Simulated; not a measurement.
## TaGe2, a database entry at a rescaled volume

```
CELL_PARAMETERS angstrom
2.45124 4.24567 0.00000
-2.45124 4.24567 0.00000
0.00000 0.00000 6.68159
ATOMIC_POSITIONS crystal
Ge 0.16400 0.16400 0.50000
Ge 0.83600 0.32800 0.83333
Ge 0.67200 0.16400 0.16667
Ge 0.83600 0.83600 0.50000
Ge 0.16400 0.67200 0.83333
Ge 0.32800 0.83600 0.16667
Ta 0.50000 0.50000 0.50000
Ta 0.50000 0.00000 0.83333
Ta 0.00000 0.50000 0.16667
```

Method: PBE, no spin polarisation; PAW, plane waves to 420 eV, 6×6×4 Γ-centred mesh, cold occupations (width 0.0518 eV), atoms fixed.

**Question.** Is there a gap?

**Answer.** It is a metal, with about 3.2 states/eV a cell as the mean within 0.25 eV of the Fermi level, mostly Ta d (67 %) and Ge p (25 %).

**Question.** Describe some of the short contacts.

**Answer.** Ge–Ge at 2.63 Å: least valence density 0.35 e/Å³ and ELF 0.53 there. Ge–Ta at 2.65 Å: least valence density 0.38 e/Å³ and ELF 0.39 there. These are pseudo-fields; inside the PAW spheres they differ from the all-electron ones.

**Question.** Is the cell too large or too small?

**Answer.** The pressure is 10.2 GPa (compression positive), so with the atoms held at these fractions the cell would first expand. The principal stresses 9.7, 9.7, 11.3 GPa differ, so its shape would change too.

**Question.** What is the formation energy?

**Answer.** -0.20 eV an atom against the elements' usual phases (free molecules for gases, crystals otherwise, with no correction for O₂ or N₂), so it is bound against them; other compounds may still compete. Relaxing would lower it.

**Question.** How is the charge shared?

**Answer.** Bader charges in e: Ta +0.92, Ge -0.46. In the mean Ta gives up most and Ge takes most.

**Question.** Are the atoms at rest?

**Answer.** Nearly at rest: the largest force is 0.012 eV/Å.

Origin: a database entry at a rescaled volume. Caveats: atoms or cell far from equilibrium.

The run behind this (9 atoms in its input) took 3.2 min of wall time on one thread (processor not recorded). The program was a development build.
